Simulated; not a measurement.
**Relaxation of Cu2As**

Theory: DFT PBE, scalar-relativistic, plane waves, PAW. Settings: 420 eV cutoff, 12×12×12 k-mesh, Gaussian smearing of 0.10 eV, no spin polarisation.

What was changed in Cu2Se: Se → As on all its sites, cell and atoms relaxed.

A cell with an odd number of electrons and no spin polarisation is a metal by construction and may be lower with spin.

Input:

```yaml
crystal:
  lattice:
    - [0.0, 2.8964343848, 2.8964343848]
    - [2.8964343848, 0.0, 2.8964343848]
    - [2.8964343848, 2.8964343848, 0.0]
  atoms:
    - { symbol: Cu, position: [0.75, 0.75, 0.75] }
    - { symbol: Cu, position: [0.5, 0.5, 0.5] }
    - { symbol: As, position: [0.0, 0.0, 0.0] }
basis:
  ecutwfc: 420
kpoints:
  mp_grid: { grid: [12, 12, 12] }
hamiltonian:
  xc: pbe
scf:
  occupations: { method: gaussian, width: 0.1 }
output:
  forces: true
  stress: true
  eigenvalues: true
relax:
  adjacent_minimum: "off"
  f_tol: 0.01
  max_steps: 60
  cell: { stress_tol: 0.1 }
```

F is the free energy. Steps run on the plane waves of an earlier cell, but the last one, and at times one on the way, on a freshly chosen basis, so a repeated geometry can differ a little in energy.

Steps:

| step | F − F(1) (eV) | largest force component (eV/Å) | V (Å³/atom) | P (GPa) |
| --- | --- | --- | --- | --- |
| 1 | 0.0000 | 0.000 | 16.199 | -4.30 |
| 2 | -0.0292 | 0.000 | 15.681 | -1.47 |
| 3 | -0.0327 | 0.000 | 15.424 | 0.16 |
| 4 | -0.0327 | 0.000 | 15.449 | 0.00 |
| 5 | -0.0316 | 0.000 | 15.449 | 0.01 |

Relaxed structure:

```cif
data_structure
_symmetry_space_group_name_H-M 'P 1'
_symmetry_Int_Tables_number 1
_cell_length_a 4.0319
_cell_length_b 4.0319
_cell_length_c 4.0319
_cell_angle_alpha 60.000
_cell_angle_beta 60.000
_cell_angle_gamma 60.000
_cell_volume 46.35
loop_
_atom_site_label
_atom_site_type_symbol
_atom_site_fract_x
_atom_site_fract_y
_atom_site_fract_z
_atom_site_occupancy
Cu1 Cu 0.75000 0.75000 0.75000 1
Cu2 Cu 0.50000 0.50000 0.50000 1
As1 As 0.00000 0.00000 0.00000 1
```

Symmetry: F-43m, No. 216, cubic system. Conventional cell: a = 5.702 Å, b = 5.702 Å, c = 5.702 Å, α = 90.00°, β = 90.00°, γ = 90.00°. Cu (site symmetry -43m) has 4 As at 2.47 Å and 4 Cu at 2.47 Å as nearest neighbours. Around Cu (site symmetry -43m) lie 4 Cu at 2.47 Å. Around As (site symmetry -43m) lie 4 Cu at 2.47 Å.

The run converged. The run took roughly 50 core-seconds.